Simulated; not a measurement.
Ionic part of the dielectric constant of RbCl at 13 GPa, mode by mode

Level of theory: DFT PBE, scalar-relativistic, plane waves, PAW. Plane waves to 420 eV; Γ-centred k mesh 6×6×6; fixed occupations. No spin polarisation. Phonons by linear response, acoustic sum rule imposed.

The structure is cubic, space group Pm-3m (No. 221). The conventional cell has a = 3.573 Å, b = 3.573 Å, c = 3.573 Å, α = 90.00°, β = 90.00°, γ = 90.00°. Rb (site symmetry m-3m) is surrounded by 8 Cl at 3.09 Å. Cl (site symmetry m-3m) is surrounded by 8 Rb at 3.09 Å.

Other phases may be more stable at this pressure.

The primitive cell has V = 45.61 Å³ and ε∞,xx = 3.129. Each polar mode adds Δε = (4.92064×10⁷/V)·S/ν² along x, with S its oscillator strength in e²/amu, ν in cm⁻¹ and V in Å³.

Question: From these modes, find each Δε and ε0,xx.
```csv
ν (cm⁻¹),S_xx (e²/amu)
193.3,0.06184
```

Answer:
```
ν (cm⁻¹)    Δε
   193.3  1.78
```

The sum is 1.785, so ε0,xx = 4.91; the run's tensor has 4.91.

Question: Where do the longitudinal modes lie for a wave vector along x?

Answer: At 242 cm⁻¹. The Lyddane–Sachs–Teller product Π(ν_LO/ν_TO)² = 1.57 matches ε0/ε∞ = 1.57.

This CsCl-type form isn't the usual stable structure of the compound at low pressure.

The PBE phonon run behind this took 12 s (wall time) on one thread (processor not recorded). The program was a development build.
